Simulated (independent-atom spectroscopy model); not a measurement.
## Microprobe k-ratios of CeGe₃Rh

Material: CeGe₃Rh, density 7.851 g/cm³ (from a DFT-relaxed cell). k-ratios are calculated against notional pure-element standards by Monte Carlo with 8000 tracks; absorption is included, secondary fluorescence is not, and H to Be give no line.

Beam 10 keV at normal incidence, take-off angle 52.5°.

```tsv
line	mass share (%)	k-ratio	k / mass fraction	escaping fraction	mean depth (nm)
Ce Lα	30.4	0.275	0.90	0.97	79
Ge Lα	47.3	0.380	0.80	0.66	120
Rh Lα	22.3	0.212	0.95	0.89	100
```

Run: 0.52 s of CPU time on 1 thread of Intel(R) Xeon(R) Processor @ 2.60GHz (shared host), peak memory 0.87 GiB. The time includes the standards where they had not yet been cached.
